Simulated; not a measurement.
Clean, relaxed (100) surface of IrO2, space group P4_2/mnm (No. 136) (top face towards +c; atoms held fixed, by place in the list: 1, 2, 3, 4, 5, 6):

```
CELL_PARAMETERS angstrom
3.15357 0.00000 0.00000
0.00000 4.47149 0.00000
0.00000 0.00000 25.41729
ATOMIC_POSITIONS crystal
O 0.50000 0.19122 0.33442
Ir 0.00000 0.00000 0.36806
O 0.50000 0.80878 0.40170
O 0.00000 0.30878 0.42238
Ir 0.50000 0.50000 0.45602
O 0.00000 0.69122 0.48966
O 0.50000 0.19288 0.51119
Ir 0.00000 0.99772 0.54483
O 0.50000 0.78841 0.57545
O 0.00000 0.28763 0.60134
Ir 0.50000 0.49831 0.63339
O 0.00000 0.63776 0.67035
```

All numbers below come from DFT PBEsol, scalar-relativistic, plane waves, PAW. Cutoff 420 eV; k points 9×7×1 on the computed 12-atom cell (Γ-centred); Gaussian smearing, width 0.10 eV; no spin polarisation. The cell repeats along c with a dipole correction in the vacuum.

The adsorption energy is E(slab + adsorbate) − E(slab) − E(free adsorbate, spin-polarised where open-shell). With the adsorbate the cell is lengthened along c to keep the vacuum.

Q: C (atom) is put at the top (O) at (0.00, 0.64) site, one adsorbate per 14.1 Å². What structure does it relax to?

A: E_ads = -6.62 eV. Contacts: C–O 1.28 Å, C–Ir 2.14 Å.

```xyz
13
Lattice="3.1536 0.0000 0.0000 0.0000 4.4715 0.0000 0.0000 0.0000 27.4173" Properties=species:S:1:pos:R:3 pbc="T T T"
O     1.5768    0.8550    8.5000
Ir    0.0000    0.0000    9.3550
O     1.5768    3.6165   10.2101
O     0.0000    1.3807   10.7357
Ir    1.5768    2.2357   11.5908
O     0.0000    3.0908   12.4458
O     1.5768    0.8756   13.0002
Ir    0.0000   -0.0113   13.8355
O     1.5768    3.5344   14.6109
O     0.0000    1.2342   15.3540
Ir    1.5768    2.1606   16.1714
O     0.0000    3.2076   17.1553
C     0.0000    2.0157   17.6100
```

Each end is the local minimum or symmetric point that its start leads to. Where slab atoms move by over 1 Å the face has restacked or been rebuilt, which that row's energy includes.

Spin polarisation was left out, and a magnetic state may lie lower.

Wall-clock times, where recorded: PBEsol cell relaxation (6 atoms), 52 s on 2 threads of Intel Xeon Platinum 8259CL (Skylake/Cascade Lake); PBEsol single point, 86 s on 4 threads (processor not recorded); PBEsol relaxation (3 runs, 12 to 13 atoms), 2.9 to 9.8 min each on 2 threads of Arm Neoverse V1. Launch command of the longest: `dft run input.yaml --threads 2 --pin off --max-ram 5120MiB --backend cpu --events-out ev --progress --plain --runs-dir out`. This isn't a like-for-like benchmark. Some hosts were shared with other jobs. The program was a development build.
